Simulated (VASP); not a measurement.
# Te2Pt (Moncheite) (P-3m1) in VASP: a series of runs, part 2 of 2

VASP 6.6.1.

## 3. Optical spectrum, PBE, spin-orbit coupling, no magnetisation

Contents of INCAR:

```
SYSTEM = Te2Pt
PREC = Accurate ; ENCUT = 520
EDIFF = 1E-6 ; ISMEAR = 0
SIGMA = 0.05 ; LREAL = .FALSE.
LASPH = .TRUE. ; NELM = 80
ALGO = Normal ; ISIF = 2
LWAVE = .FALSE. ; LCHARG = .FALSE.
MAGMOM = 0 0 0 0 0 0 0 0 0 ; LORBIT = 11
LSORBIT = .TRUE. ; GGA_COMPAT = .FALSE.
LMAXMIX = 4 ; GGA = PE
LOPTICS = .TRUE. ; NBANDS = 86
NEDOS = 3000 ; CSHIFT = 0.05
KPAR = 4
```

Contents of KPOINTS:

```
Automatic mesh
0
G
  15 15 9
  0 0 0
```

Contents of POSCAR:

```
Te2Pt                                   
1.0
    4.0505954468     -0.0000000000     -0.0000000000
   -2.0252977233      3.5079185574      0.0000000000
   -0.0000000000      0.0000000000      5.0784466975
  Te              Pt            
     2     1
Direct
     0.3333333332999970    0.6666666667000030    0.2677311673139711
     0.6666666667000030    0.3333333332999970    0.7322688326860288
     0.0000000000000000    1.0000000000000000    1.0000000000000000
```

Potentials or basis: VASP PAW PBE potentials, release 64 (Te, Pt).

On the command line:

```
cat potpaw_PBE.64/Te/POTCAR potpaw_PBE.64/Pt/POTCAR > POTCAR
mpirun -np 4 vasp_ncl > vasp.out
```

OUTCAR:

```text
SYSTEM = Te2Pt
   PREC = Accurate
   ENCUT = 520
   EDIFF = 1E-6
   ISMEAR = 0
   LREAL = .FALSE.
   LASPH = .TRUE.
   NELM = 80
   ISIF = 2
   LORBIT = 11
   LSORBIT = .TRUE.
   GGA = PE

 ion  position               nearest neighbor table
   1  0.333  0.667  0.268-   3 2.71   3 2.71   3 2.71   2 3.32   2 3.32   2 3.32   2 3.59   2 3.59
                             2 3.59
   2  0.667  0.333  0.732-   3 2.71   3 2.71   3 2.71   1 3.32   1 3.32   1 3.32   1 3.59   1 3.59
                             1 3.59
   3  0.000  0.000  0.000-   1 2.71   2 2.71   1 2.71   2 2.71   2 2.71   1 2.71

  LATTYP: Found a hexagonal cell.
 ALAT       =     4.0505954468
 C/A-ratio  =     1.2537531245

  Lattice vectors:

 A1 = (   4.0505954468,   0.0000000000,   0.0000000000)
 A2 = (  -2.0252977233,   3.5079185574,   0.0000000000)
 A3 = (   0.0000000000,   0.0000000000,   5.0784466975)

Analysis of symmetry for initial positions (statically):
=====================================================================
 Subroutine PRICEL returns:
 Original cell was already a primitive cell.

 Routine SETGRP: Setting up the symmetry group for a
 hexagonal supercell.

 Subroutine GETGRP returns: Found 12 space group operations
 (whereof 12 operations were pure point group operations)
 out of a pool of 24 trial point group operations.

The static configuration has the point symmetry D_3d.

Analysis of symmetry for dynamics (positions and initial velocities):
=====================================================================
 Subroutine PRICEL returns:
 Original cell was already a primitive cell.

 Routine SETGRP: Setting up the symmetry group for a
 hexagonal supercell.

[... 1422 lines left out ...]
    48.41110     0.00003     0.00003     0.00003     0.00000     0.00000    -0.00000
    48.90509     0.00003     0.00003     0.00003     0.00000     0.00000    -0.00000

  frequency dependent      REAL DIELECTRIC FUNCTION (independent particle, no local field effects) current-current
     E(ev)        X           Y           Z          XY          YZ          ZX
  --------------------------------------------------------------------------------------------------------------
     0.00000    90.43664    90.43664    -2.53344     0.00000    -0.00000    -0.00000
     0.49399    35.30624    35.30624     7.14173     0.00000     0.00000    -0.00000
     0.98798    23.59161    23.59161    24.03312     0.00000    -0.00000    -0.00000
     1.48197    -4.49088    -4.49088     9.98354    -0.00000     0.00000    -0.00000
     1.97596   -12.09386   -12.09386    -2.50015    -0.00000     0.00000     0.00000
     2.46995   -11.41581   -11.41581    -8.40548    -0.00000     0.00000     0.00000
[... 92 lines left out ...]
    48.41110     0.82926     0.82926     0.82619    -0.00000     0.00000     0.00000
    48.90509     0.83299     0.83299     0.83001    -0.00000     0.00000     0.00000

 Spin-Orbit-Coupling matrix elements

 Ion:    1  E_soc:     -0.1960806
 l=   1
     0.0000000    -0.0332432    -0.0306698
    -0.0332432     0.0000000    -0.0332432
    -0.0306698    -0.0332432     0.0000000
 l=   2
     0.0000000    -0.0000540     0.0000000    -0.0000540    -0.0002607
    -0.0000540     0.0000000    -0.0001712    -0.0000649    -0.0000540
     0.0000000    -0.0001712     0.0000000    -0.0001712     0.0000000
    -0.0000540    -0.0000649    -0.0001712     0.0000000    -0.0000540
    -0.0002607    -0.0000540     0.0000000    -0.0000540     0.0000000
 l=   3
     0.0000000     0.0000000     0.0000000     0.0000000     0.0000000     0.0000000     0.0000000
     0.0000000     0.0000000     0.0000000     0.0000000     0.0000000     0.0000000     0.0000000
     0.0000000     0.0000000     0.0000000     0.0000000     0.0000000     0.0000000     0.0000000
     0.0000000     0.0000000     0.0000000     0.0000000     0.0000000     0.0000000     0.0000000
[... 29 lines left out ...]
 l=   2
     0.0000000    -0.0165231     0.0000000    -0.0165231    -0.0580973
    -0.0165231     0.0000000    -0.0453812    -0.0194871    -0.0165231
     0.0000000    -0.0453812     0.0000000    -0.0453812     0.0000000
    -0.0165231    -0.0194871    -0.0453812     0.0000000    -0.0165231
    -0.0580973    -0.0165231     0.0000000    -0.0165231     0.0000000
 l=   3
     0.0000000     0.0000000     0.0000000     0.0000000     0.0000000     0.0000000     0.0000000
     0.0000000     0.0000000     0.0000000     0.0000000     0.0000000     0.0000000     0.0000000
     0.0000000     0.0000000     0.0000000     0.0000000     0.0000000     0.0000000     0.0000000
     0.0000000     0.0000000     0.0000000     0.0000000     0.0000000     0.0000000     0.0000000
     0.0000000     0.0000000     0.0000000     0.0000000     0.0000000     0.0000000     0.0000000
     0.0000000     0.0000000     0.0000000     0.0000000     0.0000000     0.0000000     0.0000000
     0.0000000     0.0000000     0.0000000     0.0000000     0.0000000     0.0000000     0.0000000

 total charge

# of ion       s       p       d       tot
------------------------------------------
    1        1.397   1.859   0.075   3.332
    2        1.397   1.859   0.075   3.332
    3        0.674   0.632   8.079   9.385
--------------------------------------------------
tot          3.469   4.351   8.230  16.049

 magnetization (x)

# of ion       s       p       d       tot
------------------------------------------
    1        0.000  -0.000   0.000  -0.000
    2       -0.000  -0.000   0.000  -0.000
    3        0.000   0.000  -0.000   0.000
--------------------------------------------------
tot         -0.000  -0.000   0.000  -0.000

 magnetization (y)

# of ion       s       p       d       tot
------------------------------------------
    1       -0.000   0.000   0.000  -0.000
    2       -0.000   0.000   0.000   0.000
    3        0.000   0.000   0.000   0.000
--------------------------------------------------
tot         -0.000   0.000   0.000   0.000

 magnetization (z)

# of ion       s       p       d       tot
------------------------------------------
    1        0.000   0.000   0.000   0.000
    2        0.000   0.000   0.000   0.000
    3        0.000   0.000   0.000   0.000
--------------------------------------------------
tot          0.000   0.000   0.000   0.000
```

stdout:

```text
POSCAR found type information on POSCAR TePt
 POSCAR found :  2 types and       3 ions
 scaLAPACK will be used
 LDA part: xc-table for (Slater+PW92), standard interpolation
 POSCAR, INCAR and KPOINTS ok, starting setup
 FFT: planning ... GRIDC
 FFT: planning ... GRID_SOFT
 FFT: planning ... GRID
 WAVECAR not read
 entering main loop
 optical routines
 imaginary and real dielectric function
 recalculating local potential from charge density
 direction            1
 direction            2
 direction            3
```

Wall time 7.9 min (4 MPI ranks of Intel Xeon 6975P-C (Granite Rapids), shared host); peak memory 2.9 GiB.

Results:

```yaml
Free_energy: -14.0360 eV
Pressure: 4.0 GPa
Largest_force: 0.036 eV/Å
Valence_electrons_inside_the_program's_atomic_spheres: Te 3.33; Pt 9.38
```

Forces in eV/Å, atoms in the order of the input:
```
Te   0.000  0.000 -0.036
Te   0.000  0.000  0.036
Pt   0.000  0.000  0.000
```

Dielectric function (mean over the directions given):
```csv
energy (eV),real part,imaginary part
0.30,69.50,40.63
1.28,10.93,46.10
2.27,-8.22,21.82
3.36,-1.51,7.59
4.35,-1.94,7.74
5.43,-0.48,5.48
6.42,-0.76,5.21
7.51,-0.99,4.03
8.50,-1.00,3.71
9.58,-1.08,3.49
10.57,-1.26,2.84
11.66,-1.06,2.12
12.65,-1.09,1.75
13.73,-0.80,1.43
14.72,-0.73,1.14
15.81,-0.58,0.93
16.80,-0.46,0.74
17.88,-0.29,0.56
18.87,-0.13,0.49
19.96,-0.01,0.45
```

Caveat: independent-particle spectra lack excitons.
